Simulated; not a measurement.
**MgAu: properties at the relaxed cell**

One table from this session's results is given with a row withheld; the runs are named, their logs left out.

Computed with an electronic-structure code (DFT PBE, scalar-relativistic, plane waves, PAW, unless a step's input says otherwise).

## Starting point

It takes space group Pm-3m (No. 221, cubic). The conventional cell has a = 3.306 Å, b = 3.306 Å, c = 3.306 Å, α = 90.00°, β = 90.00°, γ = 90.00°. Mg (site symmetry m-3m) is surrounded by 8 Au at 2.86 Å. Au (site symmetry m-3m) has 8 Mg at 2.86 Å as nearest neighbours.

As a file:

```xyz
2
Lattice="3.3055 0.0000 0.0000 0.0000 3.3055 0.0000 0.0000 0.0000 3.3055" Properties=species:S:1:pos:R:3 pbc="T T T"
Mg    1.6528    1.6528    1.6528
Au    0.0000    0.0000    0.0000
```

This cell was relaxed beforehand with the same method: volume 18.06 Å³/atom, gap on the mesh none (metal).

The first run:

File input.yaml:

```yaml
crystal:
  lattice:
    - [3.305520953, 0.0, 0.0]
    - [0.0, 3.305520953, 0.0]
    - [0.0, 0.0, 3.305520953]
  atoms:
    - { symbol: Mg, position: [0.5, 0.5, 0.5] }
    - { symbol: Au, position: [0.0, 0.0, 0.0] }
basis:
  ecutwfc: 420
kpoints:
  mp_grid: { grid: [14, 14, 14] }
  band_path:
    path:
      - [[0.0, 0.0, 0.0], [0.0, 0.5, 0.0], [0.5, 0.5, 0.0], [0.0, 0.0, 0.0], [0.5, 0.5, 0.5], [0.0, 0.5, 0.0]]
      - [[0.5, 0.5, 0.5], [0.5, 0.5, 0.0]]
    npoints: 14
hamiltonian:
  xc: pbe
scf:
  occupations: { method: gaussian, width: 0.1 }
  n_extra_bands: 6
output:
  forces: true
  stress: true
  eigenvalues: true
  populations: true
  dos: { projected: true, de: 0.02, nscf_kmesh: { grid: [21, 21, 21] } }
  bader: true
  write_density: true
  write_potential: true
  elf: true
  volumetric_format: npy
```

Started as:

```bash
$ dft run input.yaml --threads 1 --pin off --max-ram 2560MiB --backend cpu --events-out ev --progress --plain --runs-dir out
```

Among the steps run: Static run: bands, density of states and charges; The cell under PBEsol; The cell under LDA; The cell under PBE+D3(BJ).

One of the session's tables, all rows but one given; the rest of the session is left out.

It belongs to the step «One structure, several functionals». 

```
functional  a (Å)  b (Å)  c (Å)  volume (Å³/atom)
       PBE  3.306  3.306  3.306             18.06
    PBEsol  3.258  3.258  3.258             17.30
       LDA      ?      ?      ?                 ?
PBE+D3(BJ)  3.249  3.249  3.249             17.14
```

**Question.** Estimate the row for LDA.

As computed: a (Å): 3.220; b (Å): 3.220; c (Å): 3.220; volume (Å³/atom): 16.69. In the column «a (Å)» it is the lowest.

Wall time of the runs with 2 atoms in the input, where recorded: PBE cell relaxation, 14 s; PBEsol cell relaxation, 20 s; PBE+D3(BJ) cell relaxation, 21 s; PBE single point, 23 s; LDA cell relaxation, 26 s; PBE single point with spin-orbit coupling, 36 s. They ran on one thread of Intel Xeon Platinum 8488C (Sapphire Rapids), where recorded. The times give a sense of scale, and aren't a controlled comparison. Some hosts were shared with other jobs. The program was a development build.
